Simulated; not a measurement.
Runs of the program on SiRu. The structure is cubic, space group Pm-3m (No. 221). The conventional cell has a = 2.916 Å, b = 2.916 Å, c = 2.916 Å, α = 90.00°, β = 90.00°, γ = 90.00°. Ru (site symmetry m-3m) has 8 Si at 2.53 Å as nearest neighbours. Around Si (site symmetry m-3m) lie 8 Ru at 2.53 Å. The cell comes from a database or a generator and needn't be the stable form of this composition.

```tsv
task	level	potentials or basis	cell	k mesh	cutoff (eV)	basis error allowed	gap on the mesh (eV)	pressure (GPa)
single point	PBEsol	all-electron PAW datasets made for the crystal	as given	6 × 6 × 6	280	-	none	-1.2
single point	PBEsol	all-electron LAPW, scalar-relativistic	atoms moved at random, drawn with an rms of 0.05 Å	9 × 9 × 9	270	0.001 eV/atom	none	-0.7
single point	PBE0	all-electron PAW datasets made for the crystal	as given	6 × 6 × 6	290	-	none	-3.6
single point	HSE06	all-electron PAW datasets made for the crystal	as given	6 × 6 × 6	290	-	none	-3.5
single point	PBEsol	all-electron LAPW, scalar-relativistic	as given	9 × 9 × 9	250	0.001 eV/atom	none	(a)
```

Alike in all rows: no spin polarisation; smearing fermi-dirac 0.05 eV.

Question: Fill in the values left out.

Answer: (a) -1.4.

Caveats: the k mesh is thin for a metal, which can move the energy by tens of meV per atom (some runs); the program warned that the printed levels may be off, so bands, gaps and densities of states are rough (some runs).

A k mesh can miss the band edges, and the runs leave out spin-orbit coupling on Ru.

A gap of «none» marks a metal or a gap under the smearing width.

The runs don't all hold the same shells in valence.

Wall-clock times with 2 atoms in the input: PBEsol single point (3 runs), 3.5 to 40 s each on 1 to 2 threads; HSE06 single point, 4.5 min on 2 threads; PBE0 single point, 4.5 min on 2 threads. They ran on Intel Xeon 6975P-C (Granite Rapids) or Intel Xeon at 2.5 GHz (Skylake/Cascade Lake). The times give a sense of scale, and aren't a controlled comparison. The hosts were shared with other jobs. The program was a development build.
